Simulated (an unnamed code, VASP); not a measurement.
# Cross-check of Sn72O143 (V_O) between VASP and the unnamed code

Aim: how closely do two programs agree when they are given the same cell, functional and k mesh? The cell is taken from a series of runs on this material, whose earlier steps may have relaxed, scaled, displaced or heated it; both programs get it as it stands.

Calculated with the unnamed code; plane waves, with VASP 6.6.1 beside it; PBEsol.

### 1. Starting point

The cell holds 215 atoms: 72 Sn and 143 O. Cell: a = 17.246 Å, b = 17.246 Å, c = 13.485 Å, α = 54.1°, β = 54.1°, γ = 71.8°. It derives from SnO2 (SnO2 (P4_2/mnm)). Nearest the centre at fractional (0.500, 0.500, 0.597): Sn40 at 2.27 Å, Sn34 at 2.29 Å, Sn37 at 2.29 Å, O142 at 2.48 Å, O145 at 2.81 Å, O146 at 2.81 Å, O147 at 2.81 Å, O148 at 2.81 Å. The cell carries charge +1.

### 2. The unnamed code: single point, PBEsol

The unnamed code runs on its PAW soft_1 files.

With cell and atoms fixed, the geometry can't cause a difference; cores, projectors, grids and the points listed under the comparison can.

File input.yaml:

```yaml
crystal:
  checkpoint: "../qp1_M1.relax.run"
  host: checkpoint
total_charge: 1
basis:
  ecutwfc: 420
  xc_grid: 2
hamiltonian:
  xc: pbesol
  pseudopotentials: { kind: paw, paw: { folder: soft_1 }, xc_functional: pbe }
kpoints:
  mp_grid: { grid: [1, 1, 1], shift: [0.25, 0.25, 0.25] }
magnetization:
  spin_polarized: true
  initial_magnetization: 1
  spin_locking: { lock_magnetization: hard }
scf:
  occupations: { method: fixed }
  max_iter: 60
output:
  forces: true
  charged_corrections:
    epsilon: [4.6, 4.6, 4.91]
    static_epsilon: [13.48, 13.48, 10.42]
    defect_position: [0.5, 0.5, 0.596864]
  eigenvalues: true
  eigenstates: { localisation: true }
  efg: {}
checkpoint:
  read: "../qp1_M1.relax.run"
  write: "../qp1_M1.quarter.run"
  compress: false
  write_wavefunctions: false
  write_every: 100000
```

On the command line:

```console
dft run input.yaml --threads 32 --pin off --max-ram 84787MiB --backend cuda --events-out ev --progress --plain --runs-dir out --max-vram 78GiB
```

Numbers of over 12 decimals in the logs are rounded to 6 here.

What it wrote:

```text
crystal.checkpoint: the structure is that of <dir>, a `relax` run, at its step 5: its result, under pbesol at a charge of 1 e; 215 atoms read, 0 with a starting moment; crystal.structure_sha256 for this input is
Sn: output.efg is read without spin–orbit coupling, which moves field gradients at and beside such atoms by some per cent and up to a factor of two; PAW files take it under magnetization.noncollinear and magnetization.spin_orbit
Engine: dft, aarch64-unknown-linux-gnu
Pseudopotentials: kind: paw
Pseudopotential: Sn, paw, valence charge 14, recommended cutoff 420 eV (normal), soft_1/Sn.paw
Pseudopotential: O, paw, valence charge 6, recommended cutoff 420 eV (normal), soft_1/O.paw
Functional definition: PBEsol
  exchange = pbesol_x
  correlation = pbesol_c
device memory: the entry about to start is reckoned to put 25.4 GiB on a device that reports 171.4 GiB free (of which the cap on the GPU budget leaves the run 78.0 GiB)
GPU FFT provider: cuFFT
GPU libraries: cuBLAS 13.8.1, cuFFT 12.4.0, cuSOLVER 12.3.2
GPU matrix products: emulated (plane waves: as basis.precision tells), large ones in fixed point in workspaces of 1.00 GiB
Crystal: 215 atoms, lattice volume = 2628.470 Å³
Basis set: ecut = 420 eV, 51347 PW (Γ), exchange–correlation on 240×240×192 points (8 copies of the dense FFT grid, shifted against one another)
Bands: 1148, of which v1, the nominal top of the filled ones, is band 933 counted from 1 (932 counted from 0)
Symmetry: 1 space group operations
Space group: P1 (ITA 1), of the structure as read, at distance tolerance 1.4e-4 Å
Magnetic group: BNS 1.1 (UNI 1), of the structure as read, at distance tolerance 1.4e-4 Å
k-points: 1
Non-local potential: Sn, projectors of the file, l = 0: 2, l = 1: 2, l = 2: 2, l = 3: 1
Non-local potential: O, projectors of the file, l = 0: 2, l = 1: 2, l = 2: 1
PAW form: soft (Blöchl's): semilocal exchange-correlation on the pseudo side does not see the compensation charge
PAW frozen core: Sn, regenerated for the run's functional, and the local potential with it (the file was generated under x = pbe(κ = 0.804, μ = 0.219515), c = pbe(β = 0.066725))
PAW frozen core: O, regenerated for the run's functional, and the local potential with it (the file was generated under x = pbe(κ = 0.804, μ = 0.219515), c = pbe(β = 0.066725))
PAW one-centre angular grid: Sn, 590 points (default); XC on 64 Gauss nodes
PAW one-centre angular grid: O, 110 points (default); XC on 64 Gauss nodes
Initial density: read from a saved state, or passed on in memory by an earlier SCF of this step, an earlier step, the calling program or the single point that the run made first
Stability of the state it starts from, as read at its close in the collinear treatment: not read negative (Ritz values of 1 − χ₀K, real part plus size of imaginary part, from 1.1 to 1.4, by its mixing steps under no symmetry); read among states of the locked total moment alone; its run was given moments
Starting moments: Σ|m| = 1 μB on 215 of 215 sites; this step starts from the density that it was given
Initial wavefunctions: pseudopotential atomic-orbital guess — the wavefunctions supplied were not used: wavefunction packing (Γ-real/complex/spinor) differs
GPU buffer pool allocated for 1382400 grid points (all kernels)
GPU transforms: local potential and band sums: pruned to the plane-wave sphere, on 120×120×90
Functional: x = pbesol(κ = 0.804, μ = 0.123457), c = pbesol(β = 0.046)
iter 1 solved again at ethr=2.98e-7 eV; its pass at ethr=3.10e-3 eV (dr2=5.56e-3 eV) is discarded
SCF iter   1: F=—  HF=-508604.845498 eV  |Δ(HF+E_count)|=         —  Δρ=1.61e-4 (↑1.61e-4 ↓1.16e-4)  dr2=4.81e-3  dr2_m=2.19e-4  M=1.000 μB ∫|m|=1.050 μB  Hψ=13912
preconditioner: auto → Resta (q_TF=auto, 2.577 Å⁻¹)  ε∞=3.6  [insulator: Δε(μ)=1.052 eV  Ē_g=19.373 eV  n_scr=752 (ndim 8)  ℏωp=31.3 eV  f_vac=0.026  ε∞_Penn≈3.6]
spin=Collinear: Resta preconditioning applied to the charge; magnetization (m = ρ↑ − ρ↓) channel mixes plain (no charge-response kernel on spin).
SCF iter   2: F=—  HF=-508604.850984 eV  |Δ(HF+E_count)|=   5.49e-3  Δρ=9.97e-5 (↑9.97e-5 ↓8.09e-5)  dr2=1.61e-3  dr2_m=1.09e-4  M=1.000 μB ∫|m|=1.050 μB  Hψ=2478
SCF iter   3: F=—  HF=-508604.844792 eV  |Δ(HF+E_count)|=   6.19e-3  Δρ=3.86e-5 (↑3.86e-5 ↓3.11e-5)  dr2=1.12e-4  dr2_m=1.17e-5  M=1.000 μB ∫|m|=1.050 μB  Hψ=3741
SCF iter   4: F=—  HF=-508604.851051 eV  |Δ(HF+E_count)|=   6.26e-3  Δρ=1.55e-5 (↑1.43e-5 ↓1.55e-5)  dr2=2.27e-5  dr2_m=1.31e-6  M=1.000 μB ∫|m|=1.050 μB  Hψ=3738
SCF iter   5: F=—  HF=-508604.851055 eV  |Δ(HF+E_count)|=   3.27e-6  Δρ=6.77e-6 (↑6.77e-6 ↓5.98e-6)  dr2=4.47e-6  dr2_m=5.67e-8  M=1.000 μB ∫|m|=1.050 μB  Hψ=3739
SCF iter   6: F=—  HF=-508604.851055 eV  |Δ(HF+E_count)|=   5.61e-7  Δρ=3.15e-6 (↑2.67e-6 ↓3.15e-6)  dr2=7.90e-7  dr2_m=3.22e-8  M=1.000 μB ∫|m|=1.050 μB  Hψ=3736
SCF iter   7: F=—  HF=-508604.851056 eV  |Δ(HF+E_count)|=   4.88e-7  Δρ=1.67e-6 (↑1.67e-6 ↓1.54e-6)  dr2=2.32e-7  dr2_m=3.50e-9  M=1.000 μB ∫|m|=1.050 μB  Hψ=3739
SCF iter   8: F=-508604.851056 eV  HF=-508604.851056 eV  |Δ(HF+E_count)|=   2.44e-8  Δρ=4.59e-7 (↑4.40e-7 ↓4.59e-7)  dr2=1.74e-8  dr2_m=9.24e-10  M=1.000 μB ∫|m|=1.050 μB  Hψ=13880
SCF 1 converged in 8 iterations: F = -508604.851056 eV  dr2 = 1.74e-8
  greatest PAW one-centre occupation: 0.997 electrons in one spin orbital (limit 2), on the Sn atom at site 96 (counted from 0), in its partial waves of l = 2
SCF converged after 8 iterations
Stability checked in part: among states of this total moment the steps that led to this state did not find it unstable. No probe was made; neither looks for a lower state of another moment (fixed_total_moment; see scf.lower_state_search)
Magnetization: 1.0000 μB (933.0000 up, 932.0000 down)
Absolute magnetization: 1.0345 μB (∫|ρ↑−ρ↓|, with the PAW one-centre terms)
Spin contamination: 0.0003 ħ² per cell (⟨S²⟩ above its minimum at these occupations)
Per-site moments (μB) at R_I (Å): [(0.00185256, 0.848677), (0.00212243, 0.847081), (0.00161834, 0.851031), (0.00197954, 0.847031), (0.00160472, 0.851370), (0.00232578, 0.851333), (0.00160504, 0.851398), (0.00232561, 0.851306), (0.0018304, 0.8486
Free energy (F): -508604.851056 eV
Harris-Foulkes:  -508604.851056 eV  (|F-HF|=4.71e-9)
Internal energy: -508604.851056 eV  (E = F + TS)
E sigma→0 (E₀):  -508604.851056 eV
Fermi energy:    10.129090 (↑ 10.129090, ↓ 9.074242) eV
--- Per-component energies (eV) ---
  E_band       = -4876.849999
  E_kinetic    = 36365.287205
  E_local      = -115647.885461  (includes V_loc(G=0)·N_el)
  E_nonlocal   = 18159.286049
  E_hartree    = 52434.975654
  E_xc         = -19008.335299
  E_vxc        = -18688.842490  (∫ρ·V_xc dr)
  E_paw        = -332090.511413  (= ΣΔE_a)
  E_vpaw       = -29934.784349  (= ΣTr[D̂ρ^β])
  E_aug_tail   = 0.139266  (compensation charges beyond the density's cutoff)
  E_ewald      = -148843.361674
  E_core_change = 25.554619  (= ΣΔE_core)
  E_smearing   = -0.000000  (= −TS)
  E_closure    = 0.000000  (closes the sum)
  E_deformation_potential = 17.484927  (in the stress; not in F)
  Σ components = -508604.851056   (vs F -508604.851056, Δ=0.00e0)
--- Forces (eV/Å), atoms counted from 1 ---
  atom   1  Sn     0.00129709     0.00223446     0.00594574
  atom   2  Sn    -0.00330076    -0.00404947     0.01172107
  atom   3  Sn     0.00006501    -0.00035059    -0.00301461
  atom   4  Sn    -0.00184676    -0.00202684     0.01105566
  atom   5  O     -0.00489918     0.00498480    -0.00194101
  atom   6  O     -0.00061476     0.00318384    -0.00900762
  [... 209 more lines of this table ...]
  max |Σ_I F_I| component: 1.39e-5 eV/Å
--- PAW observables at the nuclei: V_zz in 10²¹ V/m², potentials from the cell's mean, atoms counted from 1 ---
  atom   1  Sn V_zz =    -5.042555   η = 0.9600   by run symmetry: allowed
            electrostatic potential = -8174.424182 V   contact ρ = 1309568.104716 e/Å³   contact ρ_s (e/Å³): all electrons +1.241204, valence +1.226035
  atom   2  Sn V_zz =    +5.954701   η = 0.4114   by run symmetry: allowed
            electrostatic potential = -8174.320566 V   contact ρ = 1309568.740702 e/Å³   contact ρ_s (e/Å³): all electrons +1.441271, valence +1.423783
  atom   3  Sn V_zz =    +5.314052   η = 0.8504   by run symmetry: allowed
            electrostatic potential = -8174.436067 V   contact ρ = 1309567.792603 e/Å³   contact ρ_s (e/Å³): all electrons +1.069978, valence +1.056913
  [... 424 more lines of this table ...]
--- Charged-cell corrections in eV (Makov–Payne, q = +1.000 e, ε = [4.600, 4.600, 4.910] of the electrons, [13.480, 13.480, 10.420] with the ions) ---
  F (periodic)     = -508604.851056  (uncorrected; the corrections below are reported, never added to it)
  E_corr1          = +0.316521  (monopole, q²α_M/2ε̄L, of the cell on which ε is isotropic)
  F Makov-Payne    = n/a  (the rows are of the electrons' constant alone; dft place-levels tells what screens the charge)
  no potential alignment in this run, which stands beside a crystal: run the host's input off dft write-host-input, and read the two finished runs by dft place-levels (neither reads a slab, a wire or a sheet, whose cell leaves a vacuum)
--- Band table (eV) ---
  k-point 0 ↑: bands = ["-12.1460", "-12.1210", "-12.0635", "-12.0568", "-11.9941", "-11.9244", "-11.8361", "-11.8041", "-11.7982", "-11.7723", "-11.7701", "-11.7688", "-11.7629", "-11.7555", "-11.737
  k-point 0 ↓: bands = ["-12.1395", "-12.1132", "-12.0559", "-12.0493", "-11.9895", "-11.9192", "-11.8332", "-11.8003", "-11.7952", "-11.7693", "-11.7674", "-11.7661", "-11.7598", "-11.7531", "-11.734
```

Elapsed: 18 s, on 1 × NVIDIA GB200 (shared by up to 2 runs) with 32 threads of Arm Neoverse V2, shared host; peak memory 3.6 GiB.

### 3. VASP: single point, PBEsol

The same cell, functional and mesh now go to VASP, with its own data sets.

Lines of VASP's logs that name or quote its potential files are left out.

File INCAR:

```
SYSTEM = Sn72O143
PREC = Accurate
ENCUT = 520
EDIFF = 1E-06
NELM = 200
ISMEAR = 0
SIGMA = 0.01
LREAL = Auto
ALGO = Normal
GGA = PS
NELECT = 1865
NBANDS = 1083
ISPIN = 2
MAGMOM = 0 0 0 0 0 0 0 0 0 0 0 0 0 0 0 0 0 0 0 0 0 0 0 0 0 0 0 0 0 0 0 0 0 0.01 0 0 0.01 0 0 0 0 0 0 0 0 0 0 0 0 0 0 0 0 0 0 0 0 0 0 0 0 0 0 0 0 0 0 0 0 0 0 0 0 0 0 0 0 0 0 0 0 0 0 0 0 0 0 0 0 0 0 0 0 0 0 0 0 0 0 0 0 0 0 0 0 0 0 0 0 0 0 0 0 0 0 0 0 0 0 0 0 0 0 0 0 0 0 0 0 0 0 0 0 0 0 0 0 0 0 0 0 0.01 0 0 0 0 0 0 0 0 0 0 0 0 0 0 0 0 0 0 0 0 0 0 0 0 0 0 0 0 0 0 0 0 0 0 0 0 0 0 0 0 0 0 0 0 0 0 0 0 0 0 0 0 0 0 0 0 0 0 0 0 0 0 0 0 0 0 0 0 0 0 0 0 0
LORBIT = 11
LWAVE = .FALSE.
LCHARG = .FALSE.
ISIF = 2
ISYM = 0
NUPDOWN = 1
LASPH = .TRUE.
GGA_COMPAT = .FALSE.
```

File POSCAR:

```
Sn72O143
1.0
    0.0000000000     14.3034354667      9.6357079698
   14.3034354667      0.0000000000      9.6357079698
    9.5356236445      9.5356236445      0.0000000000
Sn O
72 143
Direct
    0.0818000000      0.0816000000      0.1264700000
    0.2498400000      0.2496200000      0.3725200000
[... 11 atom lines left out ...]
    0.2498100000      0.5841000000      0.8741400000
[... 1 atom line left out ...]
    0.1659900000      0.4989700000      0.7520200000
[... 13 atom lines left out ...]
    0.5843000000      0.2496000000      0.8741700000
[... 1 atom line left out ...]
    0.4991900000      0.1657700000      0.7520400000
[... 1 atom line left out ...]
    0.5914200000      0.5912000000      0.3517500000
    0.3334900000      0.3332900000      0.9979400000
    0.5000200000      0.4998400000      0.2515800000
    0.4087100000      0.4084900000      0.6258400000
[... 2 atom lines left out ...]
    0.5001300000      0.4999200000      0.7654100000
[... 3 atom lines left out ...]
    0.5009200000      0.8339700000      0.2495700000
    0.4159200000      0.7503800000      0.6248400000
[... 1 atom line left out ...]
    0.3329800000      0.6669700000      0.4999900000
[... 12 atom lines left out ...]
    0.8341900000      0.5007000000      0.2495800000
    0.7505900000      0.4157100000      0.6248500000
[... 1 atom line left out ...]
    0.6672000000      0.3327500000      0.5000000000
[... 1 atom line left out ...]
    0.7539600000      0.7537500000      0.1197500000
[... 5 atom lines left out ...]
    0.6667000000      0.6664900000      0.4981700000
[... 28 atom lines left out ...]
    0.3180000000      0.5171300000      0.6281300000
[... 1 atom line left out ...]
    0.1676400000      0.4994000000      0.9030400000
[... 27 atom lines left out ...]
    0.5173500000      0.3177800000      0.6280700000
[... 3 atom lines left out ...]
    0.4996200000      0.1674300000      0.9030500000
[... 2 atom lines left out ...]
    0.3526200000      0.4800700000      0.3806400000
    0.5198600000      0.6472500000      0.1298600000
    0.4802600000      0.3524200000      0.3807500000
    0.6474400000      0.5196500000      0.1299200000
[... 1 atom line left out ...]
    0.5000100000      0.4999000000      0.4130600000
[... 2 atom lines left out ...]
    0.3559300000      0.4826900000      0.8626100000
    0.5173100000      0.6441200000      0.6205500000
    0.4829000000      0.3557200000      0.8626400000
    0.6443300000      0.5171000000      0.6205900000
    0.3274200000      0.3273000000      0.6581900000
    0.5000800000      0.4998900000      0.9107300000
    0.3322500000      0.3320400000      0.8460300000
[... 2 atom lines left out ...]
    0.4827900000      0.6819700000      0.3808400000
[... 2 atom lines left out ...]
    0.5006800000      0.8324100000      0.4034800000
    0.3350100000      0.6648100000      0.3479500000
[... 5 atom lines left out ...]
    0.3327700000      0.6673100000      0.6524800000
[... 1 atom line left out ...]
    0.3364400000      0.6636600000      0.8467100000
[... 17 atom lines left out ...]
    0.6821700000      0.4825700000      0.3808100000
[... 4 atom lines left out ...]
    0.8326100000      0.5004800000      0.4034800000
    0.6650500000      0.3347800000      0.3479500000
[... 5 atom lines left out ...]
    0.6674700000      0.3326100000      0.6525000000
[... 1 atom line left out ...]
    0.6638700000      0.3362400000      0.8467200000
[... 5 atom lines left out ...]
    0.6726300000      0.6724600000      0.1403900000
[... 1 atom line left out ...]
    0.6679000000      0.6676700000      0.3425300000
[... 8 atom lines left out ...]
    0.8330100000      0.8328000000      0.5962300000
```

File KPOINTS:

```
Points of the shifted mesh
1
Reciprocal
 0.2500000000  0.2500000000  0.2500000000 1
```

The projector-augmented-wave data sets are Sn_d and O (PBE family, release 64).

On the command line:

```console
export OMP_NUM_THREADS=3
mpirun -np 1 vasp_std
```

What it wrote:

```text
[banner, memory and clock lines left out]
running    1 mpi-ranks, on    1 nodes
[...]
Offloading initialized ...    1 GPUs detected
[...]
|                                                                             |
|               ----> ADVICE to this user running VASP <----                  |
|                                                                             |
|     You enforced a specific xc type in the INCAR file but a different       |
|     [... a line on the potential file left out ...]
|     I HOPE YOU KNOW WHAT YOU ARE DOING!                                     |
|                                                                             |

 LDA part: xc-table for (Slater+PW92), standard interpolation
 POSCAR, INCAR and KPOINTS ok, starting setup
[...]
entering main loop
       N       E                     dE             d eps       ncg     rms          rms(c)
DAV:   1     0.435113721886E+05    0.43511E+05   -0.67598E+05  4332   0.274E+03
DAV:   2     0.943585226738E+04   -0.34076E+05   -0.32852E+05  4332   0.869E+02
DAV:   3    -0.198228505334E+03   -0.96341E+04   -0.91519E+04  4519   0.356E+02
DAV:   4    -0.154559582050E+04   -0.13474E+04   -0.13139E+04  4989   0.139E+02
DAV:   5    -0.161942471148E+04   -0.73829E+02   -0.72734E+02  5176   0.316E+01BRMIX: very serious problems
 the old and the new charge density differ
 old charge density:  1866.00000 new 1865.00001
    0.871E+01
DAV:   6    -0.142385046393E+04    0.19557E+03   -0.74252E+02  6552   0.709E+01    0.326E+01
DAV:   7    -0.142826438359E+04   -0.44139E+01   -0.89040E+01  4776   0.962E+00    0.199E+01
DAV:   8    -0.142715727589E+04    0.11071E+01   -0.14917E+01  5968   0.696E+00    0.554E+00
DAV:   9    -0.142634259884E+04    0.81468E+00   -0.53922E+00  6088   0.566E+00    0.123E+00
[...]
DAV:  16    -0.142636738465E+04   -0.27876E-05   -0.46171E-05  5880   0.160E-02    0.146E-02
DAV:  17    -0.142636738318E+04    0.14738E-05   -0.18198E-05  5608   0.939E-03    0.706E-03
DAV:  18    -0.142636738369E+04   -0.51549E-06   -0.21674E-06  2896   0.287E-03
   1 F= -.14263674E+04 E0= -.14263674E+04  d E =-.184004E-33  mag=     0.9990
```

OUTCAR, selected parts (step 3):

```text
 magnetization (x)
# of ion       s       p       d       tot
------------------------------------------
    1        0.005   0.000   0.000   0.005
    2        0.005   0.000   0.000   0.006
    3        0.004   0.000   0.000   0.004
    4        0.005   0.000   0.000   0.005
    5        0.004   0.000   0.000   0.005
    6        0.007   0.000   0.000   0.007
[...]
213        0.001   0.001   0.000   0.002
  214        0.001   0.001   0.000   0.002
  215        0.001   0.001   0.000   0.002
--------------------------------------------------
tot          0.640   0.163   0.014   0.817
```

The run ends at a pressure of 0.52 GPa, with forces up to 0.12 eV/Å.

### 4. Side by side

Known differences besides the potentials themselves: VASP starts from the moments at which the unnamed code ended; fixed occupations in the unnamed code, narrow Gaussian smearing in VASP; the cutoff is 420 eV in the unnamed code and 520 eV in VASP (PREC = Accurate, projectors in real space); the unnamed code makes its cores anew for this functional, VASP keeps those of its PBE data sets. Total energies have different zeros and are not compared.

Both answers:

| quantity | unnamed code | VASP | difference |
| --- | --- | --- | --- |
| total moment, fixed by the input (μB) | 1.00 | 1.00 | 0.00 |

The largest component of a force difference here is 40 meV/Å. The cell carries a charge of +1 e against a uniform background, so its pressure also hangs on how the neutralising background is counted, and in a defect's cell a gap may be the spacing between its levels.

### 5. Results

```yaml
difference_in_total_moment_fixed_by_the_input_single_point_pbesol: 0.0010 μB
r_m_s_force_difference_single_point_pbesol: 11 meV/Å
```

In words: The r.m.s. force difference is 11 meV/Å (single point, PBEsol), within the 12 meV/Å picked in this series as the mark of a large difference. Such differences can come from data sets, numerical settings and the points named under the comparisons, not from the functional's error against experiment.

[Lines on the potential files, build, host, timing and source positions are cut from VASP's logs without a mark.]

[Logs are printed without paths, hosts, clocks, repeated set-up lines and the standing remarks that a program may print on its own settings, such as how far it seeks lower states.]

[Hosts, paths, dates, database ids (printed as entryN), source tags and the programs' standing remarks are cut or masked in the printed files.]

[VASP runs that did not converge can be left out without a line of their own.]
